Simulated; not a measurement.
## Competing spin states in MgCr2O4

```
Mg Cr O
1.0
    -2.94599    2.94599    4.15838
     2.94599   -2.94599    4.15838
     2.94599    2.94599   -4.15838
Mg Cr O
2 4 8
Direct
  0.75000 0.25000 0.50000
  0.00000 0.00000 0.00000
  0.37500 0.62500 0.75000
  0.37500 0.12500 0.75000
  0.87500 0.62500 0.25000
  0.37500 0.62500 0.25000
  0.13480 0.86650 0.26830
  0.61650 0.84820 0.23170
  0.59820 0.86650 0.73170
  0.61650 0.38480 0.76830
  0.61520 0.38350 0.23170
  0.13350 0.86520 0.73170
  0.15180 0.38350 0.76830
  0.13350 0.40180 0.26830
```

Computed with plane-wave PAW DFT: PBE with U_eff = 3.5 eV on Cr d (all-electron-ortho-atomic projectors), 420 eV cutoff, 5×5×5 Γ-centred mesh, fermi-dirac occupations of width 0.050 eV. The atoms are fixed and numbered as listed; spin is collinear, without spin-orbit coupling.

Different starts of the self-consistent cycle ended in different solutions. Their moments in μB:

| state | Cr3 | Cr4 | Cr5 | Cr6 | other atoms together | size of the net moment a cell |
| --- | --- | --- | --- | --- | --- | --- |
| A | 0.00 | 0.00 | 0.00 | 0.00 | 0.00 | 0.00 |
| B | 2.50 | 2.50 | 2.50 | 2.50 | -0.18 | 12.00 |
| C | 2.46 | 2.46 | -2.46 | -2.46 | 0.00 | 0.00 |
| D | 2.46 | -2.46 | 2.46 | -2.46 | 0.00 | 0.00 |
| E | 2.48 | 2.48 | 2.48 | -2.44 | -0.09 | 6.00 |

Site moments are taken in small spheres that don't touch (radius about 0.4 of the atom's shortest bond), so those of the magnetic atoms read low, and they needn't add up to the net moment. State A was run without spin polarisation.

Task: Which state has the lowest energy at zero smearing, and how far up are the others?

Result: State D (antiparallel, compensated) comes first by a margin too small to trust; C (antiparallel, compensated) lies 0.2 meV above it, E (antiparallel, not compensated) lies 1.9 meV above it, B (parallel moments) lies 7.2 meV above it, A (without moments) lies 818 meV above it, all counted an atom of the cell. The two lowest differ by only 0.9 meV for each atom with a column above, which mesh or functional could overturn.

Task: What do states B and D say about the exchange?

Result: Between B and D the moments keep their size (2.50 against 2.46 μB in the mean), so the difference mostly measures the exchange between the flipped sites: the antiparallel order gains 25 meV for each Cr atom. The nearest flipped pair stands 2.94 Å apart. Flipped pairs are linked through O; the widest Cr–O–Cr angle among the nearer links is 94°, at 2.94 Å between the metal atoms. Links near a right angle give weak superexchange that is often ferromagnetic, yet here the antiparallel order wins.

Task: What does magnetism gain here?

Result: 818 meV an atom of the cell, or 2864 meV for each Cr atom, against state A, which has none. A run without spin would miss this and give wrong energies and forces. That state isn't the paramagnet, which keeps its moments, so this is no ordering energy, and a U raises it further by its penalty on part-filled orbitals.

Of 4 runs begun from atoms with typed moments, each in a different pattern, 1 ended in state D: one start isn't enough to call a state the ground state.

The cell is that of a Crystallography Open Database entry, unchanged.

Caveats: only orders that fit this cell and collinear spins were tried, so the true order may need a larger cell or canted moments; atoms and cell are not relaxed, and each state would relax in its own way; the U is a value in common use, not computed for this crystal; the k mesh is coarse, so differences of a few meV are uncertain where a state is a metal; at this level the entry's cell stands at +7 GPa (positive in compression); one start a pattern, so a lower state of the same pattern may exist; the nearest magnetic atoms form triangles, which frustrates antiparallel coupling, so the true order may be non-collinear or need another cell; the atoms stand off equilibrium, with forces up to 0.6 eV/Å.
